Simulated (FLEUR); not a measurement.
**MnPt under changes of volume**

One of the cells (14.656 Å³/atom); the others are scaled copies at fixed shape and fractional positions:

```
CELL_PARAMETERS angstrom
2.83000 0.00000 0.00000
0.00000 2.83000 0.00000
0.00000 0.00000 3.66000
ATOMIC_POSITIONS crystal
Pt 0.50000 0.50000 0.50000
Mn 0.00000 0.00000 0.00000
```

```yaml
Program: FLEUR MaX-R8.1 (later development tree)
Functional: PBEsol
Potentials_or_basis: all-electron
Basis: FLAPW
Kmax: 4.88 1/bohr
k_mesh: 9 × 9 × 7
Occupations: fermi-dirac, width 0.05 eV
Spin: collinear spin, ferromagnetic start
Starting_moments: "[0.0, 4.0] μB"
```

| volume (Å³/atom) | energy over the lowest point (meV/atom) | moment (μB per cell) |
| --- | --- | --- |
| 13.777 | 10.63 | 3.92 |
| 14.070 | 1.58 | 3.99 |
| 14.363 | 0.00 | 4.06 |
| 14.656 | 4.74 | 4.14 |
| 14.949 | 14.69 | 4.21 |
| 15.243 | ? | ? |
| 15.536 | 48.87 | 4.31 |

Question: What does the run at 15.243 Å³/atom give?

Answer: Energy over the lowest point 29.50 meV/atom; moment 4.27 μB per cell.

Worked out: A Birch-Murnaghan fit of order 3 (a polynomial in V^(-2/3)) to the other rows has its minimum at 14.29 Å³/atom with B0 = V·E''(V) = 174 GPa and B' = 5.8 at fixed shape and positions, which overstates the stiffness. It gives 29.77 meV/atom at 15.243 Å³/atom, against the run's 29.50. A parabola through the other rows of the moment, of slope 0.191 μB per Å³/atom there, gives 4.26 μB, against the run's 4.27.

Energies are extrapolated to zero smearing.

Time and hardware: 7 timed runs behind this (PBEsol equation of state; inputs of 2 atoms) took 3.5 to 4.2 min of wall time each (median 3.9 min), on one thread of Arm Neoverse V1. Launch command: `inpgen -f crystal.txt -profile fastHighL; fleur_MPI`. The hosts were shared, so the times are rough.
